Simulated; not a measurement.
ReSe2:

```
Re Se
1.0
     6.60650    0.00000    0.00000
    -3.25054    5.88107    0.00000
    -1.73319   -1.20207    6.38798
Re Se
4 8
Cartesian
  -1.4743 3.4930 3.2304
  3.0970 1.1860 3.1576
  1.4531 3.4964 3.2342
  0.1697 1.1826 3.1537
  -3.2875 4.8131 1.8595
  4.9103 -0.1341 4.5284
  -3.3100 2.8169 4.9698
  4.9327 1.8621 1.4181
  -0.0416 2.8296 4.9647
  1.6643 1.8494 1.4232
  0.0158 4.8131 1.8595
  1.6070 -0.1341 4.5284
```

| Quantity | Value |
| --- | --- |
| Program | unnamed code |
| Task | relaxation of cell and atoms |
| Functional | PBE |
| Dispersion | D3(BJ) |
| Potentials or basis | built-in PAW |
| Cutoff | 420 eV (not typed: the program's choice for these potentials) |
| k mesh | 5 × 5 × 4 |
| Occupations | fermi-dirac, width 0.05 eV |
| Spin | no spin polarisation |

At the start: volume 20.68 Å³/atom.

Where does the relaxation end?

It ends after 10 steps and the volume is 20.41 Å³/atom (-1.3 %); space group P-1 (No. 2, to 0.05 Å).

Step by step:
```tsv
step	energy change (eV)	largest force (eV/Å)	volume (Å³)
1	0.0000	2.9613	248.19
2	-1.0715	0.9881	246.34
3	-1.1913	0.2839	245.97
4	-1.2071	0.1934	244.66
5	-1.2136	0.0557	245.16
6	-1.2153	0.0189	244.74
7	-1.2157	0.0182	245.04
8	-1.2161	0.0136	244.80
9	-1.2162	0.0014	244.86
10	-1.2154	0.0015	244.86
```

Final structure:
```cif
data_structure
_symmetry_space_group_name_H-M 'P 1'
_symmetry_Int_Tables_number 1
_cell_length_a 6.6092
_cell_length_b 6.7805
_cell_length_c 6.7272
_cell_angle_alpha 96.217
_cell_angle_beta 103.706
_cell_angle_gamma 119.794
_cell_volume 244.86
loop_
_atom_site_label
_atom_site_type_symbol
_atom_site_fract_x
_atom_site_fract_y
_atom_site_fract_z
_atom_site_occupancy
Re1 Re 0.25240 0.68432 0.50954 1
Re2 Re 0.74760 0.31568 0.49046 1
Re3 Re 0.69780 0.70964 0.50282 1
Re4 Re 0.30220 0.29036 0.49718 1
Se1 Se 0.00943 0.84395 0.30147 1
Se2 Se 0.99057 0.15605 0.69853 1
Se3 Se 0.02726 0.68749 0.76710 1
Se4 Se 0.97274 0.31251 0.23290 1
Se5 Se 0.53204 0.64776 0.80060 1
Se6 Se 0.46796 0.35224 0.19940 1
Se7 Se 0.49189 0.86975 0.27339 1
Se8 Se 0.50811 0.13025 0.72661 1
```

Caveat: the plane-wave basis is chosen anew once the cell has moved, so the energies of steps on either side of that aren't comparable.

Time and hardware: the PBE+D3(BJ) cell relaxation behind this (12 atoms in its input) took 9.8 min on 2 threads of Arm Neoverse V1, with a peak memory of 1.3 GiB. Launch command: `dft run input.yaml --threads 2 --pin off --max-ram 5120MiB --backend cpu --events-out ev --progress --plain --runs-dir out`. The host was shared, and the program was a development build.
